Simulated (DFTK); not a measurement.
BaO, 2 atoms in the cell. The structure is cubic, space group Fm-3m (No. 225). The conventional cell has a = 5.500 Å, b = 5.500 Å, c = 5.500 Å, α = 90.00°, β = 90.00°, γ = 90.00°. Ba (site symmetry m-3m) has 6 O at 2.75 Å as nearest neighbours. O (site symmetry m-3m) has 6 Ba at 2.75 Å as nearest neighbours. 

- Program: DFTK 0.8.2
- Task: band structure
- Functional: r2SCAN
- Potentials or basis: SG15 1.2 (PBE)
- Cutoff: 1225 eV
- k mesh: 6 × 6 × 6
- Occupations: fermi-dirac, width 0.05 eV
- Spin: no spin polarisation
- Valence electrons: Ba 10, O 6
- SCF tolerance on the density: 1e-06
- SCF solver: ScfAndersonSolver

Potentials or basis: SG15 1.2 (PBE).

The run is started by

```console
$ julia --threads=1 run.jl  # save.jl only writes the numbers to a file and isn't shown; printed stress counts tension as positive; times include loading and compiling
```

Hardware: 1 thread of Intel(R) Xeon(R) Platinum 8488C (Sapphire Rapids), on a shared host.

Estimate the wall time of this run.

Run time: 5 min on 1 thread of Intel(R) Xeon(R) Platinum 8488C (Sapphire Rapids), with other jobs on the host, peak memory 1.8 GiB. Counts: scf iterations 12, k points 16, plane waves 4088, bands 13.
